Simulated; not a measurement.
Runs of the program on LaP. It takes space group Fm-3m (No. 225, cubic). Conventional cell: a = 6.025 Å, b = 6.025 Å, c = 6.025 Å, α = 90.00°, β = 90.00°, γ = 90.00°. La (site symmetry m-3m) has 6 P at 3.01 Å as nearest neighbours. P (site symmetry m-3m) is surrounded by 6 La at 3.01 Å.

```csv
task,level,U,cell,smearing,hubbard projectors,double counting,points for each segment of the path,gap on the mesh (eV),pressure (GPa),relaxed volume (Å³/atom)
projected density of states,PBEsol+U,La f U = 8 eV,as given,fermi-dirac 0.05 eV,ortho-atomic (the default),fll (the default),-,none,(a),-
band structure,PBEsol,-,as given,fermi-dirac 0.05 eV,-,-,14,none,-1.7,-
relaxation of cell and atoms,BLYP+D3(BJ),-,relaxed,fermi-dirac 0.05 eV,-,-,-,-,0.0,27.03
relaxation of cell and atoms,LDA+U,La f U = 8 eV,relaxed,gaussian 0.01 eV,ortho-atomic (the default),fll (the default),-,none,0.0,26.52
```

Alike in all rows: potentials or basis built-in PAW; no spin polarisation; k mesh 8 × 8 × 8; cutoff (eV) 420.

Q: Estimate the missing entries.

A: (a) -0.8.

Caveats: the PAW data sets come from PBE, with cores solved anew for the run's functional, which leaves a small shift of forces and pressure; the magnetic or orbital state may not be the lowest (some runs); U without spin polarisation on a metal has little footing (some runs); the U is typed as a test and isn't derived for this compound (some runs); the plane-wave basis is chosen anew once the cell has moved, so the energies of steps on either side of that aren't comparable (some runs); the potentials were made for another functional, which shifts forces and pressure (some runs).

A k mesh can miss the band edges, and the runs leave out spin-orbit coupling on La.

A gap of «none» marks a metal or a gap under the smearing width.

Not every run made on this cell is shown here.

Cost: 4 timed runs behind this (inputs of 2 atoms) took 0.76 to 14 s of wall time each, on 1 to 2 threads of various AMD EPYC and Intel Xeon processors. Of these: PBEsol band structure, 0.76 s on 2 threads; BLYP+D3(BJ) cell relaxation, 1.7 s on 2 threads; LDA+U cell relaxation, 14 s on one thread. Launch command of the longest: `dft run input.yaml --threads 1 --pin off --max-ram 3584MiB --backend cpu --events-out ev --progress --plain --runs-dir out`. This isn't a like-for-like benchmark. The hosts were shared, and the program was a development build.
